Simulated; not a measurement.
# VH (P6_3/mmc): equation of state

How stiff is VH in PBE, and what volume does it want? The cell is scaled to several volumes.

All numbers are computed with an electronic-structure code; they aren't measurements. Logs are shortened: lines on timing, memory, paths and dates and some standing lists are left out, and cuts for length are marked.

## 1. The structure

The structure is hexagonal, space group P6_3/mmc (No. 194). Conventional cell: a = 2.736 Å, b = 2.736 Å, c = 4.936 Å, α = 90.00°, β = 90.00°, γ = 120.00°. Around V (site symmetry -3m) lie 6 H at 2.00 Å. Around H (site symmetry -6m2) lie 6 V at 2.00 Å.

The cell comes from a database or a generator and needn't be the stable form of this composition.

## 2. Single point, PBE, collinear spin, ferromagnetic start, 7.52 Å³/atom (volume scaled by 0.94)

The input, input.yaml:

```yaml
crystal:
  lattice:
    - [2.6797362631, 0.0, 0.0]
    - [-1.3398681315, 2.3207196793, 0.0]
    - [0.0, 0.0, 4.8352056859]
  atoms:
    - { symbol: V, position: [0.0, 0.0, 0.5], spin: 2.0 }
    - { symbol: V, position: [0.0, 0.0, 0.0], spin: 2.0 }
    - { symbol: H, position: [0.3333333333, 0.6666666667, 0.25] }
    - { symbol: H, position: [0.6666666667, 0.3333333333, 0.75] }
hamiltonian:
  xc: pbe
  pseudopotentials: { kind: paw }
magnetization:
  spin_polarized: true
kpoints:
  mp_grid: { grid: [11, 11, 6] }
scf:
  occupations: { method: fermi_dirac, width: 0.05 }
output:
  forces: true
  stress: true
  eigenvalues: true
```

Potentials or basis: built-in PAW.

The run is started by

```
dft run input.yaml --threads 2 --pin off --max-ram 5120MiB --backend cpu --events-out ev --progress --plain --runs-dir out
```

Log:

```text
Warning: RAYON_NUM_THREADS=2 ignored (pool sized by the plan → 2); use --threads N
Engine: dft, x86_64-unknown-linux-gnu
Pseudopotentials: kind: paw
Pseudopotential: V, paw, valence charge 13, recommended cutoff 420 eV (normal), V.paw
Pseudopotential: H, paw, valence charge 1, recommended cutoff 420 eV (normal), H.paw
Functional definition: PBE
  parameter kappa = 0.804
  parameter beta = 0.06672455060314922
  exchange = pbe_x(kappa = kappa, mu = beta*pi^2/3)
  correlation = pbe_c(beta = beta)
Crystal: 4 atoms, lattice volume = 30.070 Å³
Basis set: ecut = 420 eV, 575 PW (Γ), exchange–correlation on 36×36×72 points (8 copies of the dense FFT grid, shifted against one another)
Bands: 20, of which v1, the nominal top of the filled ones, is band 14 counted from 1 (13 counted from 0)
Symmetry: 24 space group operations
Space group: P63/mmc (ITA 194), of the structure as read, at distance tolerance 3.1e-5 Å
Magnetic group: BNS 194.263 (UNI 1493), of the structure as read, at distance tolerance 3.1e-5 Å
k-points: 64 of 726
Non-local potential: V, projectors of the file, l = 0: 3, l = 1: 2, l = 2: 3, l = 3: 1
Non-local potential: H, projectors of the file, l = 0: 2, l = 1: 1
PAW form: soft (Blöchl's): semilocal exchange-correlation on the pseudo side does not see the compensation charge
PAW one-centre angular grid: V, 590 points (default); XC on 64 Gauss nodes
PAW one-centre angular grid: H, 110 points (default); XC on 64 Gauss nodes
Initial density: superposition of atomic densities (chi_scale 0.1, normalization cell)
Starting moments: Σ|m| = 4 μB on 2 of 4 sites
Initial wavefunctions: pseudopotential atomic-orbital guess
Functional: x = pbe(κ = 0.804, μ = 0.2195149727645171), c = pbe(β = 0.06672455060314922)
SCF iter   1: F=—  HF=-5855.869976 eV  |F-HF|=—  |Δ(HF+E_count)|=         —  Δρ=1.46e-1 (↑1.46e-1 ↓9.50e-2)  dr2=1.87e0  dr2_m=3.61e0  M=0.672 μB ∫|m|=0.766 μB  β_m=0.30  ethr=3.10e-3  ⟨swp⟩=3.6  Hψ=9267  notcnv=0
Mixer restart at iter 1: flushing history
preconditioner: auto → none  [metal: Δε(μ)=0.008 eV  Ē_g=6.553 eV  σ=0.050 eV  W_gap=0.04  n_scr=4 (ndim 8)  ℏωp=23.5 eV  f_vac=0.000  D(μ)=2.48/eV (n_scr^D=34)  sad-step TF]
SCF iter   2: F=—  HF=-5855.218251 eV  |F-HF|=—  |Δ(HF+E_count)|=   6.52e-1  Δρ=9.72e-2 (↑9.72e-2 ↓7.48e-2)  dr2=6.34e-1  dr2_m=1.85e0  M=0.644 μB ∫|m|=0.715 μB  β_m=0.63  ethr=3.10e-3  ⟨swp⟩=2.1  Hψ=4311  notcnv=0  defer=39
SCF iter   3: F=—  HF=-5856.124629 eV  |F-HF|=—  |Δ(HF+E_count)|=   9.06e-1  Δρ=3.34e-2 (↑3.34e-2 ↓1.24e-2)  dr2=1.64e-1  dr2_m=1.30e-1  M=0.154 μB ∫|m|=0.192 μB  β_m=0.59  ethr=2.26e-3  ⟨swp⟩=2.3  Hψ=3988  notcnv=0  defer=39
SCF iter   4: F=—  HF=-5856.062651 eV  |F-HF|=—  |Δ(HF+E_count)|=   6.20e-2  Δρ=6.03e-3 (↑4.05e-3 ↓6.03e-3)  dr2=2.39e-3  dr2_m=6.13e-3  M=0.043 μB ∫|m|=0.064 μB  β_m=0.79  ethr=5.87e-4  ⟨swp⟩=3.0  Hψ=5515  notcnv=0  defer=32
SCF iter   5: F=—  HF=-5856.058954 eV  |F-HF|=—  |Δ(HF+E_count)|=   3.70e-3  Δρ=3.85e-3 (↑1.66e-3 ↓3.85e-3)  dr2=2.87e-3  dr2_m=1.67e-3  M=-0.009 μB ∫|m|=0.011 μB  β_m=0.69  ethr=8.53e-6  ⟨swp⟩=2.0  Hψ=5317  notcnv=0  defer=35
SCF iter   6: F=—  HF=-5856.060929 eV  |F-HF|=—  |Δ(HF+E_count)|=   1.98e-3  Δρ=9.24e-4 (↑4.71e-4 ↓9.24e-4)  dr2=1.21e-4  dr2_m=1.14e-4  M=-0.000 μB ∫|m|=0.004 μB  β_m=0.81  ethr=8.53e-6  ⟨swp⟩=2.0  Hψ=3902  notcnv=0  defer=35
SCF iter   7: F=—  HF=-5856.061159 eV  |F-HF|=—  |Δ(HF+E_count)|=   2.30e-4  Δρ=1.65e-4 (↑1.01e-4 ↓1.65e-4)  dr2=5.40e-6  dr2_m=3.81e-6  M=0.001 μB ∫|m|=0.002 μB  β_m=0.91  ethr=4.32e-7  ⟨swp⟩=2.6  Hψ=4196  notcnv=0  defer=34
SCF iter   8: F=—  HF=-5856.061169 eV  |F-HF|=—  |Δ(HF+E_count)|=   9.36e-6  Δρ=2.80e-5 (↑2.56e-5 ↓2.80e-5)  dr2=3.88e-7  dr2_m=8.48e-8  M=0.000 μB ∫|m|=0.000 μB  β_m=0.95  ethr=1.93e-8  ⟨swp⟩=2.5  Hψ=4361  notcnv=0  defer=34
SCF iter   9: F=—  HF=-5856.061169 eV  |F-HF|=—  |Δ(HF+E_count)|=   1.76e-7  Δρ=3.53e-6 (↑3.53e-6 ↓3.28e-6)  dr2=6.09e-9  dr2_m=1.34e-9  M=0.000 μB ∫|m|=0.000 μB  β_m=0.93  ethr=1.38e-9  ⟨swp⟩=2.0  Hψ=4086  notcnv=0  defer=34
SCF iter  10: F=—  HF=-5856.061169 eV  |F-HF|=—  |Δ(HF+E_count)|=  3.27e-10  Δρ=8.72e-7 (↑5.05e-7 ↓8.72e-7)  dr2=1.62e-10  dr2_m=9.78e-11  M=0.000 μB ∫|m|=0.000 μB  β_m=0.96  ethr=2.18e-11  ⟨swp⟩=2.0  Hψ=4371  notcnv=0  defer=34
SCF iter  11: F=-5856.061169 eV  HF=-5856.061169 eV  |F-HF|=9.09e-13  |Δ(HF+E_count)|=  1.17e-10  Δρ=1.45e-7 (↑1.45e-7 ↓1.14e-7)  dr2=9.05e-12  dr2_m=2.44e-12  M=0.000 μB ∫|m|=0.000 μB  ethr=1.00e-12  ⟨swp⟩=2.0  Hψ=7753  notcnv=0
SCF 1 converged in 11 iterations: F = -5856.061169 eV  dr2 = 9.05e-12
WARN: the starting moments were not kept: the SCF closed with an absolute magnetisation of 2.1e-6 μB, where they sum to 4 μB in size (2 sites). That is at most 0.1 of that sum. Measured as dr2_m measures the in/out step, that magnetisation stands 6.6e-13 eV from none, at or under the dr2_threshold of 1.0e-7 eV: it is no larger than a step whose dr2_m would equal this threshold. The system may hold no moment; this SCF shows only that its start led to no more than that. To try another start: raise the starting moments (crystal.atoms[].spin, magnetization.per_species, magnetization.initial_magnetization, or on a non-collinear deck that types none of these the spinor_matrix: blocks that start its atoms; where the total moment is fixed, keep their sum and leave initial_magnetization as it is; typed ones take the place of any that the run laid by itself, positive ones on a crystal's lanthanoids without a Hubbard term where scf.initial_density.shell_occupations: [] is typed) or, if the notice of its spin-set hold's release reads "site moments contracting" or "site moments show no strong build", lengthen the hold (scf.mixing.spin_hold: { on: { confirm: 4 } }). Each may lead to a state that holds a moment. A second SCF, from the converged charge density, with the starting moments and any scf.initial_density.shell_occupations laid on it anew, would have followed, and was not run: the deck does not ask for one (magnetization.retry_lost_moments is false, the default). To let it run, set magnetization.retry_lost_moments: true and run the deck again, where that key's refused combinations let it; where memory then withholds it, that run's warning says so.
SCF converged after 11 iterations
Magnetization: 0.0000 μB (14.0000 up, 14.0000 down)
Absolute magnetization: 0.0000 μB (∫|ρ↑−ρ↓|, with the PAW one-centre terms)
Spin contamination: 0.0000 ħ² per cell (⟨S²⟩ above its minimum at these occupations)
Per-site moments (μB) at R_I (Å): [(6.16243204457266e-8, 0.809894459967055), (6.162432045819298e-8, 0.809894459967055), (4.7266155896656115e-8, 0.809894459967055), (4.7266155875473244e-8, 0.809894459967055)]
Free energy (F): -5856.061169 eV
Harris-Foulkes:  -5856.061169 eV  (|F-HF|=9.09e-13)
Internal energy: -5856.042341 eV  (E = F + TS)
E sigma→0 (E₀):  -5856.051755 eV
Entropy (-TS):   -0.018827 eV (-4.707 meV/atom)
Fermi energy:    16.709767 eV
--- Per-component energies (eV) ---
  E_band       = -288.358938
  E_kinetic    = 708.484912
  E_local      = -1901.656874  (includes V_loc(G=0)·N_el)
  E_nonlocal   = -83.657758
  E_hartree    = 874.531710
  E_xc         = -281.113144
  E_vxc        = -357.153231  (∫ρ·V_xc dr)
  E_paw        = -2230.573669  (= ΣΔE_a)
  E_vpaw       = -403.437410  (= ΣTr[D̂ρ^β])
  E_aug_tail   = -0.001844  (compensation charges beyond the density's cutoff)
  E_ewald      = -2942.055674
  E_smearing   = -0.018827  (= −TS)
  E_closure    = 0.000000  (closes the sum)
  Σ components = -5856.061169   (vs F -5856.061169, Δ=0.00e0)
--- Forces (eV/Å), atoms counted from 1 ---
  atom   1  V     -0.00000000    -0.00000000     0.00000000
  atom   2  V     -0.00000000     0.00000000     0.00000000
  atom   3  H      0.00000000     0.00000000     0.00000000
  atom   4  H     -0.00000000    -0.00000000     0.00000000
  max |Σ_I F_I| component: 5.78e-19 eV/Å
--- Stress (GPa, compression-positive) ---
       10.807914       0.000000       0.000000
        0.000000      10.807914       0.000000
        0.000000       0.000000      11.976565
  P = ⅓ Tr σ = 11.1975 GPa (111.975 kbar)
--- Band table (eV; the first three rows and the last of 128) ---
  k-point 0 ↑: bands = ["-47.5601", "-47.3660", "-22.0057", "-21.0286", "-21.0286", "-20.9127", "-20.9127", "-20.7868", "5.7657", "10.1741", "13.2364", "13.9307", "16.2238", "16.2238", "17.0279", "17.0279", "17.2369", "17.2369", "19.5660", "19.5660"]
  k-point 1 ↑: bands = ["-47.5473", "-47.3792", "-21.9281", "-21.0210", "-21.0210", "-20.9206", "-20.9206", "-20.8728", "5.9606", "9.5770", "13.7467", "14.0721", "16.2750", "16.2750", "16.9704", "16.9704", "17.3680", "17.3680", "19.3778", "19.3778"]
  k-point 2 ↑: bands = ["-47.5123", "-47.4152", "-21.7131", "-21.1044", "-20.9999", "-20.9999", "-20.9420", "-20.9420", "6.5225", "8.4670", "14.4111", "14.4660", "16.4161", "16.4161", "16.8164", "16.8164", "17.7414", "17.7414", "18.8936", "18.8936"]
  k-point 63 ↓: bands = ["-47.3258", "-47.3258", "-21.5256", "-21.5256", "-21.3864", "-21.3864", "-21.2717", "-21.2717", "9.9897", "9.9897", "14.1718", "14.1718", "16.6697", "16.6697", "17.0095", "17.0095", "17.2449", "17.2449", "21.6014", "21.6014"]
```

Wall time 6.9 s (2 threads of Intel Xeon at 2.50GHz (Skylake/Cascade Lake), shared host); peak memory 0.4 GiB.

What came out:

| Quantity | Value |
| --- | --- |
| Free energy | -5856.0612 eV |
| Pressure | 11.2 GPa |
| Band gap on the k mesh | none (metal or under the smearing width) |
| Net moment | 0.00 μB per cell |
| Absolute moment | 0.00 μB per cell |

Caveat: the starting moments weren't kept.

## 3. Single point, PBE, collinear spin, ferromagnetic start, 7.68 Å³/atom (volume scaled by 0.96)

input.yaml, as its differences from that of step 2:

```diff
@@ -2,5 +2,5 @@
   lattice:
-    - [2.6797362631, 0.0, 0.0]
-    - [-1.3398681315, 2.3207196793, 0.0]
-    - [0.0, 0.0, 4.8352056859]
+    - [2.698608267, 0.0, 0.0]
+    - [-1.3493041335, 2.3370633141, 0.0]
+    - [0.0, 0.0, 4.869257552]
   atoms:
```

Potentials or basis: built-in PAW.

The run is started by

```
dft run input.yaml --threads 2 --pin off --max-ram 5120MiB --backend cpu --events-out ev --progress --plain --runs-dir out
```

Run time: 6.8 s. Hardware: 2 threads of Intel Xeon at 2.50GHz (Skylake/Cascade Lake), shared host; peak memory 0.4 GiB.

It converged, with:

| Quantity | Value |
| --- | --- |
| Free energy | -5856.0972 eV |
| Pressure | 6.9 GPa |
| Band gap on the k mesh | none (metal or under the smearing width) |
| Net moment | 0.00 μB per cell |
| Absolute moment | 0.00 μB per cell |

Caveat: the starting moments weren't kept.

## 4. Single point, PBE, collinear spin, ferromagnetic start, 7.84 Å³/atom (volume scaled by 0.98)

input.yaml, as its differences from that of step 3:

```diff
@@ -2,5 +2,5 @@
   lattice:
-    - [2.698608267, 0.0, 0.0]
-    - [-1.3493041335, 2.3370633141, 0.0]
-    - [0.0, 0.0, 4.869257552]
+    - [2.7172199466, 0.0, 0.0]
+    - [-1.3586099733, 2.3531815015, 0.0]
+    - [0.0, 0.0, 4.9028396998]
   atoms:
@@ -23 +23,5 @@
   eigenvalues: true
+  write_density: true
+  write_potential: true
+  elf: true
+  volumetric_format: npy
```

The run is started by

```
dft run input.yaml --threads 2 --pin off --max-ram 5120MiB --backend cpu --events-out ev --progress --plain --runs-dir out
```

Wall time 8.5 s (2 threads of Intel Xeon at 2.50GHz (Skylake/Cascade Lake), shared host); peak memory 0.41 GiB.

It converged, with:

- Free energy: -5856.1170 eV
- Pressure: 3.1 GPa
- Band gap on the k mesh: none (metal or under the smearing width)
- Net moment: 0.00 μB per cell
- Absolute moment: 0.00 μB per cell

Caveat: the starting moments weren't kept.

## 5. Single point, PBE, collinear spin, ferromagnetic start, 8.00 Å³/atom

input.yaml, as its differences from that of step 4:

```diff
@@ -2,5 +2,5 @@
   lattice:
-    - [2.7172199466, 0.0, 0.0]
-    - [-1.3586099733, 2.3531815015, 0.0]
-    - [0.0, 0.0, 4.9028396998]
+    - [2.7355800978, 0.0, 0.0]
+    - [-1.3677900489, 2.3690818588, 0.0]
+    - [0.0, 0.0, 4.935968]
   atoms:
@@ -23,5 +23 @@
   eigenvalues: true
-  write_density: true
-  write_potential: true
-  elf: true
-  volumetric_format: npy
```

The run is started by

```
dft run input.yaml --threads 2 --pin off --max-ram 5120MiB --backend cpu --events-out ev --progress --plain --runs-dir out
```

It took 7.2 s on 2 threads of Intel Xeon at 2.50GHz (Skylake/Cascade Lake), shared host; peak memory 0.41 GiB.

It converged, with:

- Free energy: -5856.1221 eV
- Pressure: -0.4 GPa
- Band gap on the k mesh: none (metal or under the smearing width)
- Net moment: 0.00 μB per cell
- Absolute moment: 0.00 μB per cell

Caveat: the starting moments weren't kept.

## 6. Single point, PBE, collinear spin, ferromagnetic start, 8.16 Å³/atom (volume scaled by 1.02)

input.yaml, as its differences from that of step 5:

```diff
@@ -2,5 +2,5 @@
   lattice:
-    - [2.7355800978, 0.0, 0.0]
-    - [-1.3677900489, 2.3690818588, 0.0]
-    - [0.0, 0.0, 4.935968]
+    - [2.7536970503, 0.0, 0.0]
+    - [-1.3768485251, 2.3847715999, 0.0]
+    - [0.0, 0.0, 4.9686574825]
   atoms:
@@ -23 +23,5 @@
   eigenvalues: true
+  write_density: true
+  write_potential: true
+  elf: true
+  volumetric_format: npy
```

Potentials or basis: built-in PAW.

The run is started by

```
dft run input.yaml --threads 2 --pin off --max-ram 5120MiB --backend cpu --events-out ev --progress --plain --runs-dir out
```

Run time: 7.4 s. Hardware: 2 threads of Intel Xeon at 2.50GHz (Skylake/Cascade Lake), shared host; peak memory 0.41 GiB.

It converged, with:

| Quantity | Value |
| --- | --- |
| Free energy | -5856.1139 eV |
| Pressure | -3.6 GPa |
| Band gap on the k mesh | none (metal or under the smearing width) |
| Net moment | 0.00 μB per cell |
| Absolute moment | 0.00 μB per cell |

Caveat: the starting moments weren't kept.

## 7. Single point, PBE, collinear spin, ferromagnetic start, 8.32 Å³/atom (volume scaled by 1.04)

input.yaml, as its differences from that of step 6:

```diff
@@ -2,5 +2,5 @@
   lattice:
-    - [2.7536970503, 0.0, 0.0]
-    - [-1.3768485251, 2.3847715999, 0.0]
-    - [0.0, 0.0, 4.9686574825]
+    - [2.771578701, 0.0, 0.0]
+    - [-1.3857893505, 2.4002575637, 0.0]
+    - [0.0, 0.0, 5.0009223962]
   atoms:
@@ -23,5 +23 @@
   eigenvalues: true
-  write_density: true
-  write_potential: true
-  elf: true
-  volumetric_format: npy
```

The run is started by

```
dft run input.yaml --threads 2 --pin off --max-ram 5120MiB --backend cpu --events-out ev --progress --plain --runs-dir out
```

Wall time 7.5 s (2 threads of Intel Xeon at 2.50GHz (Skylake/Cascade Lake), shared host); peak memory 0.41 GiB.

The run converged. Its results:

* Free energy: -5856.0936 eV
* Pressure: -6.5 GPa
* Band gap on the k mesh: none (metal or under the smearing width)
* Net moment: 0.00 μB per cell
* Absolute moment: 0.00 μB per cell

Caveat: the starting moments weren't kept.

## 8. Single point, PBE, collinear spin, ferromagnetic start, 8.48 Å³/atom (volume scaled by 1.06)

input.yaml, as its differences from that of step 7:

```diff
@@ -2,5 +2,5 @@
   lattice:
-    - [2.771578701, 0.0, 0.0]
-    - [-1.3857893505, 2.4002575637, 0.0]
-    - [0.0, 0.0, 5.0009223962]
+    - [2.7892325445, 0.0, 0.0]
+    - [-1.3946162722, 2.4155462406, 0.0]
+    - [0.0, 0.0, 5.0327762639]
   atoms:
```

The run is started by

```
dft run input.yaml --threads 2 --pin off --max-ram 5120MiB --backend cpu --events-out ev --progress --plain --runs-dir out
```

Run time: 7.2 s. Hardware: 2 threads of Intel Xeon at 2.50GHz (Skylake/Cascade Lake), shared host; peak memory 0.41 GiB.

Results (log left out):

```
Free energy            : -5856.0623 eV
Pressure               : -9.1 GPa
Band gap on the k mesh : none (metal or under the smearing width)
Net moment             : 0.00 μB per cell
Absolute moment        : 0.00 μB per cell
```

Caveat: the starting moments weren't kept.

## 9. Equation of state, PBE, collinear spin, ferromagnetic start

Potentials or basis: built-in PAW.

No new run: the results of the series are fitted here.

What came out:

* Equilibrium volume: 7.98 Å³/atom
* Bulk modulus at fixed shape and positions: 168 GPa
* Pressure derivative of the bulk modulus: 3.9

Energy against volume, from the lowest point:
| volume (Å³/atom) | energy (meV/atom) |
| --- | --- |
| 7.517 | 15.23 |
| 7.677 | 6.21 |
| 7.837 | 1.27 |
| 7.997 | 0.00 |
| 8.157 | 2.06 |
| 8.317 | 7.13 |
| 8.477 | 14.95 |

Caveat: the cell was scaled at fixed shape and fractional positions, which overstates the stiffness of a crystal with free parameters, most of all of layers and chains.
